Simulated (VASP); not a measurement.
Cu3Pd:

```xyz
4
Lattice="3.6719 0.0000 0.0000 0.0000 3.6719 0.0000 0.0000 0.0000 3.6719" Properties=species:S:1:pos:R:3 pbc="T T T"
Cu    0.0000    1.8360    1.8360
Cu    1.8360    1.8360    0.0000
Cu    1.8360    0.0000    1.8360
Pd    0.0000    0.0000    0.0000
```

The cell comes from a database or a generator and needn't be the stable form of this composition.

| Quantity | Value |
| --- | --- |
| Program | VASP 6.6.1 |
| Task | relaxation of cell and atoms |
| Functional | PBE |
| Potentials or basis | VASP PAW PBE potentials, release 64 (Cu, Pd) |
| Cutoff | 600 eV |
| k mesh | 6 × 6 × 6 |
| Occupations | gaussian, width 0.1 eV |
| Spin | no spin polarisation |

At the start: pressure 6.6 GPa; volume 12.38 Å³/atom.

Q: How do energy, volume and symmetry change on relaxing?

A: Over 3 steps the energy falls by 10.0 meV/atom and the volume is 12.89 Å³/atom (+4.1 %); space group Pm-3m (No. 221, to 0.05 Å).

The path:
| step | energy change (eV) | largest force (eV/Å) | pressure (GPa) | volume (Å³) |
| --- | --- | --- | --- | --- |
| 1 | 0.0000 | 0.0000 | 6.64 | 49.51 |
| 2 | -0.0160 | 0.0000 | -4.32 | 53.27 |
| 3 | -0.0401 | 0.0000 | -0.04 | 51.55 |

Final structure:
```yaml
crystal:
  lattice:
    - [3.72182, 0.00000, 0.00000]
    - [0.00000, 3.72182, 0.00000]
    - [0.00000, 0.00000, 3.72182]
  atoms:
    - { symbol: Cu, position: [0.00000, 0.50000, 0.50000] }
    - { symbol: Cu, position: [0.50000, 0.50000, 0.00000] }
    - { symbol: Cu, position: [0.50000, 0.00000, 0.50000] }
    - { symbol: Pd, position: [0.00000, 0.00000, 0.00000] }
```

Timing: the PBE cell relaxation behind this (4 atoms in its input) took 81 s (wall time) on one MPI rank of Intel Xeon Platinum 8488C (Sapphire Rapids). Command: `mpirun -np 1 vasp_std > vasp.out`. The host was shared with other jobs, which can slow a run.
